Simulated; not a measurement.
# SnS (Fm-3m): a series of runs

The runs below take SnS through relaxation of cell and atoms, with LDA.

Program: an electronic-structure code. These are calculated values, not measurements. Logs are shortened: lines on timing, memory, paths and dates and some standing lists are left out, and cuts for length are marked.

**1. The structure**

Symmetry: Fm-3m, No. 225, cubic system. Conventional cell: a = 5.800 Å, b = 5.800 Å, c = 5.800 Å, α = 90.00°, β = 90.00°, γ = 90.00°. Sn (site symmetry m-3m) is surrounded by 6 S at 2.90 Å. S (site symmetry m-3m) has 6 Sn at 2.90 Å as nearest neighbours.

Measurements of this composition are mostly on another form, of space group No. 62.

**2. Relaxation of cell and atoms, LDA**

Contents of input.yaml:

```yaml
crystal:
  lattice:
    - [0.0, 2.9, 2.9]
    - [2.9, 0.0, 2.9]
    - [2.9, 2.9, 0.0]
  atoms:
    - { symbol: Sn, position: [0.5, 0.5, 0.5] }
    - { symbol: S, position: [0.0, 0.0, 0.0] }
kpoints:
  mp_grid: { grid: [8, 8, 8] }
scf:
  occupations: { method: fermi_dirac, width: 0.05 }
hamiltonian:
  xc: lda
  pseudopotentials: { kind: all_electron, lapw: { basis_error: 0.001 } }
output:
  forces: true
  stress: true
relax:
  f_tol: 0.01
  max_steps: 60
  cell: {}
```

Potentials or basis: all-electron LAPW, scalar-relativistic.

Run with:

```sh
$ dft run input.yaml --threads 1 --pin off --max-ram 3072MiB --backend cpu --events-out ev --progress --plain --runs-dir out
```

The log of the run:

```text
Warning: RAYON_NUM_THREADS=1 ignored (pool sized by the plan → 1); use --threads N
The last accepted step is kept in <dir> (removed where the run ends without a failure and the disk answers)
LAPW: plane waves up to 7.132 Å⁻¹, error target 1.0e-3 eV per atom; small_component_spin mean_spin; S in spheres of 1.247 Å, 14 of its electrons in bands, Dirac shells []; Sn in spheres of 1.566 Å, 22 of its electrons in bands, Dirac shells [] (how accurate: hamiltonian.pseudopotentials.lapw.basis_error, Limitations)
Engine: dft, aarch64-unknown-linux-gnu
Pseudopotentials: kind: all_electron
Pseudopotential: Sn, LAPW, valence charge 22, lapw/all_electron/scalar/gaussian/Sn, Koelling and Harmon's equation, gaussian nucleus
Pseudopotential: S, LAPW, valence charge 14, lapw/all_electron/scalar/gaussian/S, Koelling and Harmon's equation, gaussian nucleus
Functional definition: SPW92
  exchange = slater_x
  correlation = pw_c
Crystal: 2 atoms, lattice volume = 48.778 Å³
Basis set: ecut = 193.80612234898544 eV, 307 PW (Γ), exchange–correlation at level 2
Bands: 22, of which v1, the nominal top of the filled ones, is band 18 counted from 1 (17 counted from 0)
Symmetry: 48 space group operations
Space group: Fm-3m (ITA 225), of the structure as read, at distance tolerance 3.7e-5 Å
k-points: 29 of 512
Non-local potential: Sn, projectors of the file, none
Non-local potential: S, projectors of the file, none
Initial density: superposition of atomic densities (chi_scale 0.1, normalization cell, long waves kept (reshape's long-wave potential 0.00 eV rms))
Initial wavefunctions: plane waves of lowest kinetic energy (no species holds an atomic orbital)
Functional: x = slater, c = lda
iter 1 solved again at ethr=2.59e-3 eV; its pass at ethr=1.00e-1 eV (dr2=9.34e-1 eV) is discarded
SCF iter   1: F=—  HF=-178776.331057 eV  |F-HF|=—  |Δ(HF+E_count)|=         —  Δρ=2.95e-2  dr2=9.34e-1  ethr=2.59e-3  ⟨swp⟩=2.0  Hψ=4193  notcnv=0
preconditioner: auto → none  [insulator: Δε(μ)=0.376 eV  Ē_g=17.199 eV  σ=0.050 eV  W_gap=0.95  n_scr=14 (ndim 8)  ℏωp=23.8 eV  f_vac=0.003  D(μ)=0.01/eV (n_scr^D=0)  ε∞_Penn≈2.9]
iter 2 solved again at ethr=2.15e-4 eV; its pass at ethr=2.59e-3 eV (dr2=7.73e-2 eV) is discarded
SCF iter   2: F=—  HF=-178776.074381 eV  |F-HF|=—  |Δ(HF+E_count)|=   2.57e-1  Δρ=1.07e-2  dr2=7.74e-2  ethr=2.15e-4  ⟨swp⟩=2.0  Hψ=3424  notcnv=0
SCF iter   3: F=—  HF=-178776.011225 eV  |F-HF|=—  |Δ(HF+E_count)|=   6.32e-2  Δρ=4.10e-3  dr2=1.10e-2  ethr=2.15e-4  ⟨swp⟩=2.2  Hψ=2036  notcnv=0
SCF iter   4: F=—  HF=-178776.008896 eV  |F-HF|=—  |Δ(HF+E_count)|=   2.33e-3  Δρ=4.12e-4  dr2=7.71e-5  ethr=3.06e-5  ⟨swp⟩=2.0  Hψ=1916  notcnv=0
SCF iter   5: F=—  HF=-178776.008800 eV  |F-HF|=—  |Δ(HF+E_count)|=   9.58e-5  Δρ=1.21e-4  dr2=9.74e-6  ethr=2.14e-7  ⟨swp⟩=2.0  Hψ=1916  notcnv=0
SCF iter   6: F=—  HF=-178776.008796 eV  |F-HF|=—  |Δ(HF+E_count)|=   3.73e-6  Δρ=2.83e-5  dr2=6.96e-7  ethr=2.70e-8  ⟨swp⟩=2.0  Hψ=1917  notcnv=0
SCF iter   7: F=-178776.008796 eV  HF=-178776.008796 eV  |F-HF|=8.15e-10  |Δ(HF+E_count)|=   1.21e-7  Δρ=3.58e-6  dr2=6.41e-9  ethr=1.93e-9  ⟨swp⟩=2.0  Hψ=1916  notcnv=0
SCF 1 converged in 7 iterations: F = -178776.008796 eV  dr2 = 6.41e-9
relax step   1: F+E_penalty+E_count = -178776.00879635 eV  Δ(F+E_penalty+E_count) = +0.000e0 eV  max|allowed force component| = 4.026e-31 eV/Å  Δτ_max = 0.0000 Å  P = -3.357 GPa  Ω = 48.778 Å³  (7 SCF iters, accepted)
Crystal: 2 atoms, lattice volume = 44.516 Å³
Basis set: ecut = 205.9882815672907 eV, 307 PW (Γ), exchange–correlation at level 2
Initial density: handed on by an earlier stage of this run
Initial wavefunctions: those handed on with the density
iter 1 solved again at ethr=2.53e-5 eV; its pass at ethr=1.00e-1 eV (dr2=9.09e-3 eV) is discarded
SCF iter   1: F=—  HF=-178776.031228 eV  |F-HF|=—  |Δ(HF+E_count)|=         —  Δρ=3.20e-3  dr2=9.20e-3  ethr=2.53e-5  ⟨swp⟩=3.6  Hψ=3292  notcnv=0
preconditioner: auto → none  [insulator: Δε(μ)=0.765 eV  Ē_g=17.802 eV  σ=0.050 eV  W_gap=1.00  n_scr=14 (ndim 8)  ℏωp=24.9 eV  f_vac=0.020  D(μ)=0.00/eV (n_scr^D=0)  ε∞_Penn≈3.0]
iter 2 solved again at ethr=2.25e-6 eV; its pass at ethr=2.53e-5 eV (dr2=8.09e-4 eV) is discarded
SCF iter   2: F=—  HF=-178776.028320 eV  |F-HF|=—  |Δ(HF+E_count)|=   2.91e-3  Δρ=1.10e-3  dr2=8.11e-4  ethr=2.25e-6  ⟨swp⟩=2.0  Hψ=3209  notcnv=0
SCF iter   3: F=—  HF=-178776.027798 eV  |F-HF|=—  |Δ(HF+E_count)|=   5.22e-4  Δρ=4.81e-4  dr2=1.74e-4  ethr=2.25e-6  ⟨swp⟩=2.1  Hψ=1875  notcnv=0
SCF iter   4: F=—  HF=-178776.027755 eV  |F-HF|=—  |Δ(HF+E_count)|=   4.24e-5  Δρ=9.72e-5  dr2=6.98e-6  ethr=4.83e-7  ⟨swp⟩=2.0  Hψ=1873  notcnv=0
SCF iter   5: F=-178776.027754 eV  HF=-178776.027755 eV  |F-HF|=3.18e-8  |Δ(HF+E_count)|=   8.97e-7  Δρ=1.04e-5  dr2=7.74e-8  ethr=1.94e-8  ⟨swp⟩=2.0  Hψ=1873  notcnv=0
SCF 2 converged in 5 iterations: F = -178776.027754 eV  dr2 = 7.74e-8
relax step   2: F+E_penalty+E_count = -178776.02775448 eV  Δ(F+E_penalty+E_count) = -1.896e-2 eV  max|allowed force component| = 5.259e-31 eV/Å  Δτ_max = 0.0000 Å  P = +2.378 GPa  Ω = 44.516 Å³  (5 SCF iters, accepted)
Crystal: 2 atoms, lattice volume = 46.189 Å³
Basis set: ecut = 200.9823014652615 eV, 307 PW (Γ), exchange–correlation at level 2
iter 1 solved again at ethr=3.60e-6 eV; its pass at ethr=1.00e-1 eV (dr2=1.30e-3 eV) is discarded
SCF iter   1: F=—  HF=-178776.039219 eV  |F-HF|=—  |Δ(HF+E_count)|=         —  Δρ=1.20e-3  dr2=1.38e-3  ethr=3.60e-6  ⟨swp⟩=3.1  Hψ=3331  notcnv=0
preconditioner: auto → none  [insulator: Δε(μ)=0.716 eV  Ē_g=17.605 eV  σ=0.050 eV  W_gap=1.00  n_scr=14 (ndim 8)  ℏωp=24.4 eV  f_vac=0.029  D(μ)=0.00/eV (n_scr^D=0)  ε∞_Penn≈2.9]
SCF iter   2: F=—  HF=-178776.038813 eV  |F-HF|=—  |Δ(HF+E_count)|=   4.06e-4  Δρ=4.29e-4  dr2=1.33e-4  ethr=3.60e-6  ⟨swp⟩=2.0  Hψ=1906  notcnv=0
SCF iter   3: F=—  HF=-178776.038730 eV  |F-HF|=—  |Δ(HF+E_count)|=   8.31e-5  Δρ=1.88e-4  dr2=2.82e-5  ethr=3.69e-7  ⟨swp⟩=2.1  Hψ=1906  notcnv=0
iter 4 solved again at ethr=2.74e-9 eV; its pass at ethr=7.82e-8 eV (dr2=9.88e-7 eV) is discarded
SCF iter   4: F=—  HF=-178776.038724 eV  |F-HF|=—  |Δ(HF+E_count)|=   5.97e-6  Δρ=3.56e-5  dr2=9.86e-7  ethr=2.74e-9  ⟨swp⟩=2.0  Hψ=3209  notcnv=0
SCF iter   5: F=-178776.038724 eV  HF=-178776.038724 eV  |F-HF|=5.33e-9  |Δ(HF+E_count)|=   7.79e-8  Δρ=3.79e-6  dr2=1.09e-8  ethr=2.74e-9  ⟨swp⟩=2.0  Hψ=1903  notcnv=0
SCF 3 converged in 5 iterations: F = -178776.038724 eV  dr2 = 1.09e-8
relax step   3: F+E_penalty+E_count = -178776.03872387 eV  Δ(F+E_penalty+E_count) = -1.097e-2 eV  max|allowed force component| = 2.958e-31 eV/Å  Δτ_max = 0.0000 Å  P = -0.198 GPa  Ω = 46.189 Å³  (5 SCF iters, accepted)
Crystal: 2 atoms, lattice volume = 46.056 Å³
Basis set: ecut = 201.36922488732458 eV, 307 PW (Γ), exchange–correlation at level 2
iter 1 solved again at ethr=2.04e-8 eV; its pass at ethr=1.00e-1 eV (dr2=7.35e-6 eV) is discarded
SCF iter   1: F=—  HF=-178776.038814 eV  |F-HF|=—  |Δ(HF+E_count)|=         —  Δρ=9.46e-5  dr2=8.54e-6  ethr=2.04e-8  ⟨swp⟩=4.3  Hψ=3337  notcnv=0
preconditioner: auto → none  [insulator: Δε(μ)=0.723 eV  Ē_g=17.634 eV  σ=0.050 eV  W_gap=1.00  n_scr=14 (ndim 8)  ℏωp=24.5 eV  f_vac=0.029  D(μ)=0.00/eV (n_scr^D=0)  ε∞_Penn≈2.9]
SCF iter   2: F=—  HF=-178776.038811 eV  |F-HF|=—  |Δ(HF+E_count)|=   2.63e-6  Δρ=3.37e-5  dr2=8.25e-7  ethr=2.04e-8  ⟨swp⟩=2.1  Hψ=1907  notcnv=0
SCF iter   3: F=—  HF=-178776.038811 eV  |F-HF|=—  |Δ(HF+E_count)|=   5.37e-7  Δρ=1.41e-5  dr2=1.57e-7  ethr=2.29e-9  ⟨swp⟩=2.1  Hψ=1907  notcnv=0
iter 4 solved again at ethr=1.34e-11 eV; its pass at ethr=4.36e-10 eV (dr2=4.83e-9 eV) is discarded
SCF iter   4: F=-178776.038811 eV  HF=-178776.038811 eV  |F-HF|=9.90e-10  |Δ(HF+E_count)|=   4.16e-8  Δρ=2.49e-6  dr2=4.82e-9  ethr=1.34e-11  ⟨swp⟩=2.0  Hψ=3209  notcnv=0
SCF 4 converged in 4 iterations: F = -178776.038811 eV  dr2 = 4.82e-9
relax step   4: F+E_penalty+E_count = -178776.03881055 eV  Δ(F+E_penalty+E_count) = -8.668e-5 eV  max|allowed force component| = 2.876e-31 eV/Å  Δτ_max = 0.0000 Å  P = -0.010 GPa  Ω = 46.056 Å³  (4 SCF iters, accepted)
iter 1 solved again at ethr=1.34e-11 eV; its pass at ethr=1.00e-1 eV (dr2=4.82e-9 eV) is discarded
SCF iter   1: F=—  HF=-178776.038811 eV  |F-HF|=—  |Δ(HF+E_count)|=         —  Δρ=2.49e-6  dr2=4.82e-9  ethr=1.34e-11  ⟨swp⟩=4.7  Hψ=3245  notcnv=0
preconditioner: auto → none  [insulator: Δε(μ)=0.723 eV  Ē_g=17.632 eV  σ=0.050 eV  W_gap=1.00  n_scr=14 (ndim 8)  ℏωp=24.5 eV  f_vac=0.029  D(μ)=0.00/eV (n_scr^D=0)  ε∞_Penn≈2.9]
SCF iter   2: F=-178776.038811 eV  HF=-178776.038811 eV  |F-HF|=1.16e-10  |Δ(HF+E_count)|=  6.69e-10  Δρ=1.10e-6  dr2=8.29e-10  ethr=1.34e-11  ⟨swp⟩=2.0  Hψ=1903  notcnv=0
SCF 5 converged in 2 iterations: F = -178776.038811 eV  dr2 = 8.29e-10
relax step   5: F+E_penalty+E_count = -178776.03881107 eV  Δ(F+E_penalty+E_count) = -5.227e-7 eV  max|allowed force component| = 4.273e-31 eV/Å  Δτ_max = 0.0000 Å  P = -0.010 GPa  Ω = 46.056 Å³  stress off target by 1.02e-2 GPa  SCF on the basis re-selected at this cell (its energy is not comparable with the rows above)  (2 SCF iters)
basis re-selected at this cell: Δ(F+E_penalty+E_count) = -5.227e-7 eV, ΔP = +0.000 GPa vs the last step (what re-selecting the basis moved, after the strain that the cell walked since its last selection, with what the two solves' SCF thresholds leave and, on support functions, any second-order correction that the steps lacked; it is no measure of the basis error at this ecutwfc). This SCF's stress stands 1.02e-2 GPa from its target on what of the cell is left free (relax.cell.stress_tol is 5.00e-2 GPa) and its largest allowed force component is 4.27e-31 eV/Å (relax.f_tol is 1.00e-2 eV/Å): within both
SCF converged after 2 iterations
Free energy (F): -178776.038811 eV
Harris-Foulkes:  -178776.038811 eV  (|F-HF|=1.16e-10)
Internal energy: -178776.038776 eV  (E = F + TS)
E sigma→0 (E₀):  -178776.038794 eV
Entropy (-TS):   -0.000035 eV (-0.018 meV/atom)
Fermi energy:    11.485965 eV
--- Per-component energies (eV) ---
  E_band       = -1950.879755
  E_kinetic    = 187454.355810
  E_xc         = -5015.618390
  E_electrostatic = -361214.776196  (all electrons and nuclei)
  E_smearing   = -0.000035  (= −TS)
  E_closure    = 0.000000  (closes the sum)
  E_atoms      = -178765.997929  (free atoms, spherical and without spin; not in F)
  Σ components = -178776.038811   (vs F -178776.038811, Δ=0.00e0)
  Basis errors (estimates in eV, not in F): energy 3.4e-4 per atom: plane waves 3.3e-4 (1.9e-4 summed), levels above the bands 3.3e-41, relativity 1.7e-9, radial functions 9.9e-6, core shells 2.1e-9; eigenvalues (radial functions only) 2.6e-6; not estimated: angular momenta, meshes, grids; target (lapw.basis_error) 1.0e-3; muffin-tin radii S 1.224 Å, Sn 1.536 Å
--- Forces (eV/Å), atoms counted from 1 ---
  atom   1  Sn     0.00000000     0.00000000     0.00000000
  atom   2  S     -0.00000000     0.00000000    -0.00000000
  max |Σ_I F_I| component: 2.14e-31 eV/Å
--- Stress (GPa, compression-positive) ---
       -0.010183       0.000000      -0.000000
        0.000000      -0.010183       0.000000
       -0.000000       0.000000      -0.010183
  P = ⅓ Tr σ = -0.0102 GPa (-0.102 kbar)
--- Relaxed structure (4 steps of the walk, 4 accepted, 1 SCFs on fresh bases) ---
  F+E_penalty+E_count = -178776.03881107 eV   max|allowed force component| = 4.273e-31 eV/Å   (the final SCF, on the basis selected at the relaxed cell)
  cell:  # Å, volume = 46.0559 Å³
    - [9.544306058736933e-34, 2.8450191556876994, 2.8450191556876994]
    - [2.8450191556876994, -1.3690080376468766e-35, 2.8450191556876994]
    - [2.8450191556876994, 2.8450191556876994, -2.292917414803016e-34]
  atoms:
    - { symbol: Sn, position: [0.5, 0.5, 0.5] }
    - { symbol: S, position: [2.9746762790465194e-35, -2.9746762790465376e-35, -1.729462952934141e-35] }
```

Run time: 18 s. Hardware: 1 thread of Arm Neoverse V1, shared host; peak memory 0.27 GiB.

Results:

```
Free energy                            : -178776.0388 eV
Relaxed volume                         : 23.03 Å³/atom
Relaxed cell                           : a = 4.023 Å, b = 4.023 Å, c = 4.023 Å, α = 60.00°, β = 60.00°, γ = 60.00°
Space group after relaxing (to 0.05 Å) : Fm-3m (No. 225)
Energy gained by relaxing              : 15.0 meV/atom
Ionic steps                            : 5
Pressure after relaxing                : 0.0 GPa
Band gap on the k mesh                 : 0.72 eV
```

The path:
```
step  energy change (eV)  largest force (eV/Å)  volume (Å³)
   1              0.0000                0.0000        48.78
   2             -0.0190                0.0000        44.52
   3             -0.0299                0.0000        46.19
   4             -0.0300                0.0000        46.06
   5             -0.0300                0.0000        46.06
```

Final structure:
```cif
data_structure
_symmetry_space_group_name_H-M 'P 1'
_symmetry_Int_Tables_number 1
_cell_length_a 4.0235
_cell_length_b 4.0235
_cell_length_c 4.0235
_cell_angle_alpha 60.000
_cell_angle_beta 60.000
_cell_angle_gamma 60.000
_cell_volume 46.06
loop_
_atom_site_label
_atom_site_type_symbol
_atom_site_fract_x
_atom_site_fract_y
_atom_site_fract_z
_atom_site_occupancy
Sn1 Sn 0.50000 0.50000 0.50000 1
S1 S 0.00000 0.00000 0.00000 1
```

Caveat: spin-orbit coupling is left out, which moves the levels of the heavy elements.

(Continued in part 2 of 2.)
